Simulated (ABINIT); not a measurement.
# TaF3 (Pm-3m) in ABINIT: further runs

One crystal, TaF3, is run at these levels: LDA; tasks: relaxation of cell and atoms, single point.

All numbers are computed with ABINIT 10.8.3 (patched build); they aren't measurements. Logs are shortened: lines on timing, memory, paths and dates and some standing lists are left out, and cuts for length are marked. The log counts tension as positive stress, the text compression.

## 1. Starting point

The structure is cubic, space group Pm-3m (No. 221). The conventional cell has a = 3.901 Å, b = 3.901 Å, c = 3.901 Å, α = 90.00°, β = 90.00°, γ = 90.00°. Ta (site symmetry m-3m) is surrounded by 6 F at 1.95 Å. F (site symmetry 4/mmm) is surrounded by 2 Ta at 1.95 Å.

## 2. Relaxation of cell and atoms, LDA

Input file run.abi:

```
# Pseudopotentials
pp_dirpath "./"
pseudos "Ta.upf, F.upf"

# Structure
acell 3*1.0
rprim
     7.3721995574     0.0000000000     0.0000000000
     0.0000000000     7.3721995574     0.0000000000
     0.0000000000     0.0000000000     7.3721995574
ntypat 2
znucl 73 9
natom 4
typat 1 2 2 2
chkprim 0
chksymtnons 0
tolsym 1.0e-6
xred
            0.0            0.0            0.0
            0.0            0.0            1/2
            0.0            1/2            0.0
            1/2            0.0            0.0

# Plane-wave basis
ecut 1142.878222 eV
ecutsm 0.5

# k points
kptopt 1
ngkpt 5 5 5
nshiftk 1
shiftk 0.0 0.0 0.0

# Exchange and correlation
ixc 7

# Bands and occupations
nband 21
occopt 3
tsmear 0.05 eV

# SCF cycle
nstep 80
tolvrs 1.0e-12

# Output
iomode 3
prteig 0
prtebands 0
prtwf 0
prtden 0

# Relaxation
ionmov 2
optcell 2
ntime 50
tolmxf 2.0e-5
dilatmx 1.08
```

Potentials or basis: PseudoDojo NC SR LDA v0.4.1 standard.

Started as:

```sh
abinit run.abi > log 2>&1
```

run.abo:

```text
.Version 10.8.3 of ABINIT
 Symmetries : space group Pm -3 m (#221); Bravais cP (primitive cubic)
================================================================================
 Values of the parameters that define the memory need of the present run
     intxc =       0    ionmov =       2      iscf =       7    lmnmax =       8
     lnmax =       8     mgfft =      48  mpssoang =       4    mqgrid =    3001
     natom =       4  nloc_mem =       1    nspden =       1   nspinor =       1
    nsppol =       1      nsym =      48    n1xccc =    2501    ntypat =       2
    occopt =       3   xclevel =       1
       mpw =        6583          nfft =      110592          nkpt =          10
================================================================================
================================================================================

--------------------------------------------------------------------------------
------------- Echo of variables that govern the present computation ------------
--------------------------------------------------------------------------------
 -outvars: echo values of preprocessed input variables --------
            acell      1.0000000000E+00  1.0000000000E+00  1.0000000000E+00 Bohr
              amu      1.80947900E+02  1.89984032E+01
          chkprim           0
      chksymtnons           0
          dilatmx      1.08000000E+00
             ecut      4.20000000E+01 Hartree
           ecutsm      5.00000000E-01 Hartree
           ionmov           2
              ixc           7
         kptrlatt        5    0    0      0    5    0      0    0    5
          kptrlen      3.68609978E+01
            natom           4
            nband          21
            ngfft          48      48      48
             nkpt          10
            nstep          80
             nsym          48
            ntime          50
           ntypat           2
           occopt           3
          optcell           2
           prtden           0
        prtebands           0
           prteig           0
            prtwf           0
            rprim      7.3721995574E+00  0.0000000000E+00  0.0000000000E+00
                       0.0000000000E+00  7.3721995574E+00  0.0000000000E+00
                       0.0000000000E+00  0.0000000000E+00  7.3721995574E+00
          spgroup         221
           tolmxf      2.00000000E-05
           tolsym      1.00000000E-06
           tolvrs      1.00000000E-12
           tsmear      1.83746611E-03 Hartree
            typat      1  2  2  2
           xangst      0.0000000000E+00  0.0000000000E+00  0.0000000000E+00
                       0.0000000000E+00  0.0000000000E+00  1.9505999987E+00
                       0.0000000000E+00  1.9505999987E+00  0.0000000000E+00
                       1.9505999987E+00  0.0000000000E+00  0.0000000000E+00
            xcart      0.0000000000E+00  0.0000000000E+00  0.0000000000E+00
                       0.0000000000E+00  0.0000000000E+00  3.6860997787E+00
[... 643 lines left out ...]
    4       0.000000000000      0.000000000000      0.000000000000

 cartesian coordinates (angstrom) at end:
    1      0.00000000000000     0.00000000000000     0.00000000000000
    2      0.00000000000000     0.00000000000000     2.00697846260562
    3      0.00000000000000     2.00697846260562     0.00000000000000
    4      2.00697846260562     0.00000000000000     0.00000000000000

 cartesian forces (hartree/bohr) at end:
    1     -0.00000000000000    -0.00000000000000    -0.00000000000000
    2     -0.00000000000000    -0.00000000000000    -0.00000000000000
    3     -0.00000000000000    -0.00000000000000    -0.00000000000000
    4     -0.00000000000000    -0.00000000000000    -0.00000000000000
 frms,max,avg= 0.0000000E+00 0.0000000E+00   0.000E+00  0.000E+00  0.000E+00 h/b

 cartesian forces (eV/Angstrom) at end:
    1     -0.00000000000000    -0.00000000000000    -0.00000000000000
    2     -0.00000000000000    -0.00000000000000    -0.00000000000000
    3     -0.00000000000000    -0.00000000000000    -0.00000000000000
    4     -0.00000000000000    -0.00000000000000    -0.00000000000000
 frms,max,avg= 0.0000000E+00 0.0000000E+00   0.000E+00  0.000E+00  0.000E+00 e/A
 length scales=  7.585279269840  7.585279269840  7.585279269840 bohr
              =  4.013956925211  4.013956925211  4.013956925211 angstroms
 Fermi (or HOMO) energy (hartree) =   0.22326   Average Vxc (hartree)=  -0.34700
 Eigenvalues (hartree) for nkpt=  10  k points:
 kpt#   1, nband= 21, wtk=  0.00800, kpt=  0.0000  0.0000  0.0000 (reduced coord)
  -2.35442   -1.12977   -1.12977   -1.12977   -0.79820   -0.78659   -0.78659   -0.13100
  -0.13100   -0.13100   -0.09228   -0.09228   -0.09228   -0.09029   -0.09029   -0.09029
   0.18581    0.18581    0.18581    0.20921    0.30399
      occupation numbers for kpt#   1
   2.00000    2.00000    2.00000    2.00000    2.00000    2.00000    2.00000    2.00000
   2.00000    2.00000    2.00000    2.00000    2.00000    2.00000    2.00000    2.00000
   2.00000    2.00000    2.00000    1.99905    0.00000
 prteigrs : prtvol=0 or 1, do not print more k-points.

--- !EnergyTerms
iteration_state     : {dtset: 1, itime: 5, icycle: 1, }
comment             : Components of total free energy in Hartree
kinetic             :  6.58606608472277E+01
hartree             :  4.76865242364582E+01
xc                  : -3.08904077014562E+01
Ewald energy        : -7.38421310828469E+01
psp_core            :  2.84276701675575E+00
local_psp           : -1.46923728160551E+02
non_local_psp       : -3.72983047265606E+00
internal            : -1.38996145317069E+02
'-kT*entropy'       : -8.93039518830401E-04
total_energy        : -1.38997038356587E+02
total_energy_eV     : -3.78230209776854E+03
band_energy         : -1.80350898623681E+01
...

 Cartesian components of stress tensor (hartree/bohr^3)
  sigma(1 1)= -5.08082527E-09  sigma(3 2)=  0.00000000E+00
  sigma(2 2)= -5.08082528E-09  sigma(3 1)=  0.00000000E+00
  sigma(3 3)= -5.08082527E-09  sigma(2 1)=  0.00000000E+00

-Cartesian components of stress tensor (GPa)         [Pressure=  1.4948E-04 GPa]
- sigma(1 1)= -1.49483040E-04  sigma(3 2)=  0.00000000E+00
- sigma(2 2)= -1.49483041E-04  sigma(3 1)=  0.00000000E+00
- sigma(3 3)= -1.49483040E-04  sigma(2 1)=  0.00000000E+00

== END DATASET(S) ==============================================================
================================================================================

 -outvars: echo values of variables after computation  --------
            acell      7.5852792698E+00  7.5852792698E+00  7.5852792698E+00 Bohr
           etotal     -1.3899703836E+02
            fcart     -0.0000000000E+00 -0.0000000000E+00 -0.0000000000E+00
                      -0.0000000000E+00 -0.0000000000E+00 -0.0000000000E+00
                      -0.0000000000E+00 -0.0000000000E+00 -0.0000000000E+00
                      -0.0000000000E+00 -0.0000000000E+00 -0.0000000000E+00
           strten     -5.0808252744E-09 -5.0808252779E-09 -5.0808252744E-09
                       0.0000000000E+00  0.0000000000E+00  0.0000000000E+00
           xangst      0.0000000000E+00  0.0000000000E+00  0.0000000000E+00
                       0.0000000000E+00  0.0000000000E+00  2.0069784626E+00
                       0.0000000000E+00  2.0069784626E+00  0.0000000000E+00
                       2.0069784626E+00  0.0000000000E+00  0.0000000000E+00
             xred      0.0000000000E+00  0.0000000000E+00  0.0000000000E+00
                       0.0000000000E+00  0.0000000000E+00  5.0000000000E-01
                       0.0000000000E+00  5.0000000000E-01  0.0000000000E+00
                       5.0000000000E-01  0.0000000000E+00  0.0000000000E+00
 Calculation completed.
```

Wall time 3.6 min (1 thread of Arm Neoverse V2, shared host); peak memory 0.1 GiB.

What came out:

```yaml
Free_energy: -3782.3021 eV
Relaxed_volume: 16.17 Å³/atom
Relaxed_cell: a = 4.014 Å, b = 4.014 Å, c = 4.014 Å, α = 90.00°, β = 90.00°, γ = 90.00°
Space_group_after_relaxing_to_0.05_Å: Pm-3m (No. 221)
Energy_gained_by_relaxing: 50.8 meV/atom
Ionic_steps: 5
Pressure_after_relaxing: 0.0 GPa
Band_gap_on_the_k_mesh: none (metal or under the smearing width)
```

Step by step:
```csv
step,energy change (eV),largest force (eV/Å),pressure (GPa),volume (Å³)
1,0.0000,0.0000,13.22,59.37
2,-0.1477,0.0000,6.44,61.81
3,-0.2025,0.0000,0.59,64.38
4,-0.2030,0.0000,0.03,64.66
5,-0.2030,0.0000,0.00,64.67
```

Final structure:
```xyz
4
Lattice="4.0140 0.0000 0.0000 0.0000 4.0140 0.0000 0.0000 0.0000 4.0140" Properties=species:S:1:pos:R:3 pbc="T T T"
Ta    0.0000    0.0000    0.0000
F     0.0000    0.0000    2.0070
F     0.0000    2.0070    0.0000
F     2.0070    0.0000    0.0000
```

The run has no spin-orbit coupling, so splittings on Ta are missing.

## 3. Single point, LDA (cell relaxed)

Input file run.abi:

```
# Pseudopotentials
pp_dirpath "./"
pseudos "Ta.upf, F.upf"

# Structure
acell 3*1.0
rprim
     7.5852792737     0.0000000000     0.0000000000
     0.0000000000     7.5852792737     0.0000000000
     0.0000000000     0.0000000000     7.5852792737
ntypat 2
znucl 73 9
natom 4
typat 1 2 2 2
xred
     0.0000000000     0.0000000000     0.0000000000
     0.0000000000     0.0000000000     0.5000000000
     0.0000000000     0.5000000000     0.0000000000
     0.5000000000     0.0000000000     0.0000000000
chkprim 0
chksymtnons 0
tolsym 1.0e-6

# Plane-wave basis
ecut 42.0

# k points
kptopt 1
ngkpt 5 5 5
nshiftk 1
shiftk 0.0 0.0 0.0

# Exchange and correlation
ixc 7

# Bands and occupations
nband 21
occopt 3
tsmear 0.05 eV

# SCF cycle
nstep 100
tolvrs 1.0e-10

# Output
iomode 3
prtwf 0
prteig 0
prtebands 0
prtden 1
prtvha 1
prtvclmb 1
prtpot 1
prtelf 1
```

Potentials or basis: PseudoDojo NC SR LDA v0.4.1 standard.

Started as:

```sh
abinit run.abi > log 2>&1
```

Wall time 42 s (1 thread of Arm Neoverse V2, shared host); peak memory 0.09 GiB.

The run converged. Its results:

* Free energy: -3782.3022 eV
* Pressure: 0.0 GPa
* Band gap on the k mesh: none (metal or under the smearing width)
* Valence electrons inside the program's atomic spheres: Ta 9.30; F 7.14

Levels at points of the mesh, in eV from the Fermi level:
| k point | band 14 | band 15 | band 16 | band 17 | band 18 | band 19 | band 20 | band 21 |
| --- | --- | --- | --- | --- | --- | --- | --- | --- |
| (0.00, 0.00, 0.00) | -8.53 | -8.53 | -8.53 | -1.02 | -1.02 | -1.02 | -0.38 | 2.20 |

The run has no spin-orbit coupling, so splittings on Ta are missing.
